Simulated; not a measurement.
**Varying the input for Re**

The reference input for the program (plane-wave DFT with PAW):

```yaml
crystal:
  lattice:
    - [2.7653363785, 0.0, 0.0]
    - [-1.3826681893, 2.3948515538, 0.0]
    - [0.0, 0.0, 4.47357663]
  atoms:
    - { symbol: Re, position: [0.33333333, 0.66666667, 0.25] }
    - { symbol: Re, position: [0.66666667, 0.33333333, 0.75] }
basis:
  ecutwfc: 420
kpoints:
  mp_grid: { grid: [9, 9, 6] }
hamiltonian:
  xc: pbe
scf:
  occupations: { method: gaussian, width: 0.1 }
output:
  forces: true
  stress: true
  eigenvalues: true
```

Command:

```bash
dft run input.yaml --threads 1 --pin off --max-ram 1331MiB --backend cpu --events-out ev --progress --plain --runs-dir out
```

The run converges in 6 SCF iterations on 48 irreducible k-points: pressure 3.49 GPa, no gap.

The inputs are trials, many of them unsound on purpose. Their numbers show the effect of the settings and aren't properties of the material. Each trial's input is given as a difference from the reference's; energies are extrapolated to zero smearing where there is one, and pressure is positive in compression.

Trial 1:

```diff
 crystal:
   atoms:
-    - { symbol: Re, position: [0.33333333, 0.66666667, 0.25] }
-    - { symbol: Re, position: [0.66666667, 0.33333333, 0.75] }
+    - { symbol: Re, position: [0.8533333333, 0.6876666667, 0.92] }
+    - { symbol: Re, position: [1.1866666667, 0.3543333333, 1.42] }
 scf:
-  occupations: { method: gaussian, width: 0.1 }
+  occupations: { method: cold, width: 0.027 }
+  max_iter: 68
 output:
-  eigenvalues: true
+  eigenvalues: false
+relax:
+  adjacent_minimum: "off"
+  f_tol: tight
```

The program refuses the input:

```text
Error: YAML parse error: error: line 24 column 10: expected `<number> [<unit>]`, got `tight`
```

Next try, with these keys changed back:

```diff
-relax:
-  adjacent_minimum: "off"
-  f_tol: tight
```

The run converges in 5 SCF iterations on 48 irreducible k-points: energy 0.37 meV per atom above the reference, pressure 3.38 GPa.

Trial 2:

```diff
 basis:
-  ecutwfc: 420
+  ecutwfc: "39 Ry"
+  ecutrho_ratio: 6
 kpoints:
-  mp_grid: { grid: [9, 9, 6] }
+  mp_grid: { grid: [2, 10, 1], shift: [0.5, 0.5, 0.5] }
 hamiltonian:
-  xc: pbe
+  xc: revpbe
 scf:
-  occupations: { method: gaussian, width: 0.1 }
+  occupations: { method: fermi_dirac, width: "300 K" }
+magnetization:
+  spin_polarized: true
+  initial_magnetization: 5.0
+  spin_locking: { lock_magnetization: hard }
```

The run converges in 8 SCF iterations on 10 irreducible k-points: pressure 60.87 GPa, largest force 0.564 eV/Å, cell moment 5.00 μB. It warns that the SCF threshold is loose for the stress; that the mesh lowers the symmetry. Forces of revPBE on these PAW sets can be off by 10 %.

Trial 3:

```diff
 kpoints:
-  mp_grid: { grid: [9, 9, 6] }
+  mp_grid: { kspacing: 0.4 }
```

The run converges in 6 SCF iterations on 24 irreducible k-points: energy 5.02 meV per atom above the reference, pressure 3.20 GPa, no gap.

Trial 4 (volume scaled):

```diff
 crystal:
   lattice:
-    - [2.7653363785, 0.0, 0.0]
-    - [-1.3826681893, 2.3948515538, 0.0]
-    - [0.0, 0.0, 4.47357663]
+    - [2.6738524846, 0.0, 0.0]
+    - [-1.3369262423, 2.3156241776, 0.0]
+    - [0.0, 0.0, 4.3255800922]
 basis:
-  ecutwfc: 420
+  ecutwfc: "35 Ry"
+  ecutrho_ratio: 3
 kpoints:
-  mp_grid: { grid: [9, 9, 6] }
+  mp_grid: { grid: [3, 3, 1] }
 hamiltonian:
+  dispersion: d4
 scf:
+  n_extra_bands: 3
+  algorithm: direct_min
+  max_iter: 54
+magnetization:
+  spin_polarized: true
+  initial_magnetization: 5.0
+  spin_locking: { lock_magnetization: hard }
```

The run converges in 7 SCF iterations on 3 irreducible k-points: pressure 115 GPa, no gap, cell moment 5.00 μB. It warns that the density cutoff lies under the recommended one; that the bands leave little room for a larger moment; that the SCF threshold is loose for the stress.

Trial 5:

```diff
 hamiltonian:
-  xc: pbe
+  xc: pbesol
```

The run converges in 6 SCF iterations on 48 irreducible k-points: pressure -6.59 GPa, no gap.

Trial 6:

```diff
-basis:
-  ecutwfc: 420
+basis: {}
+magnetization:
+  spin_polarized: true
+  initial_magnetization: 6.0
+  spin_locking: { lock_magnetization: hard }
```

The run converges in 7 SCF iterations on 48 irreducible k-points: energy 3.78 eV per atom above the reference, pressure 74.89 GPa, no gap, cell moment 6.00 μB. It warns that the SCF threshold is loose for the stress.

Trial 7:

```diff
 kpoints:
-  mp_grid: { grid: [9, 9, 6] }
+  mp_grid: { grid: [6, 6, 4] }
 hamiltonian:
-  xc: pbe
+  xc: pbesol
 scf:
-  occupations: { method: gaussian, width: 0.1 }
+  occupations: { method: fermi_dirac, width: 0.15 }
+magnetization:
+  spin_polarized: true
```

The run converges in 9 SCF iterations on 21 irreducible k-points: pressure -5.89 GPa, no gap, cell moment 0.00 μB. It warns that no starting moments were given; that the state wasn't tested for a lower one.

Trial 8:

```diff
 scf:
-  occupations: { method: gaussian, width: 0.1 }
+  occupations: { method: cold }
```

The run converges in 5 SCF iterations on 48 irreducible k-points: energy 0.10 meV per atom below the reference, pressure 3.45 GPa, no gap.

Trial 9:

```diff
 kpoints:
-  mp_grid: { grid: [9, 9, 6] }
+  mp_grid: { grid: [6, 8, 1] }
 hamiltonian:
+  dispersion: d4
 scf:
+  algorithm: direct_min
+  convergence: { dr2_threshold: "1e-5 eV" }
+  max_iter: 59
```

The run converges in 5 SCF iterations on 26 irreducible k-points: pressure -2.34 GPa, largest force 0.176 eV/Å, no gap. It warns that the SCF threshold is loose for the forces; that the SCF threshold is loose for the stress; that the mesh lowers the symmetry.

Trial 10 (volume scaled):

```diff
 crystal:
   lattice:
-    - [2.7653363785, 0.0, 0.0]
-    - [-1.3826681893, 2.3948515538, 0.0]
-    - [0.0, 0.0, 4.47357663]
+    - [2.7927177274, 0.0, 0.0]
+    - [-1.3963588637, 2.4185644975, 0.0]
+    - [0.0, 0.0, 4.5178723487]
```

The run converges in 6 SCF iterations on 48 irreducible k-points: energy 5.47 meV per atom above the reference, pressure -7.04 GPa, no gap.

Wall-clock times with 2 atoms in the input, where recorded: PBE single point (6 runs), 2.1 to 7.5 s each; PBEsol single point (2 runs), 2.9 to 3 s each; revPBE single point, 3.9 s; PBE+D4 single point (2 runs), 4.3 to 5.3 s each. They ran on one thread (processor not recorded). Each time covers all that its run computed. The program was a development build.
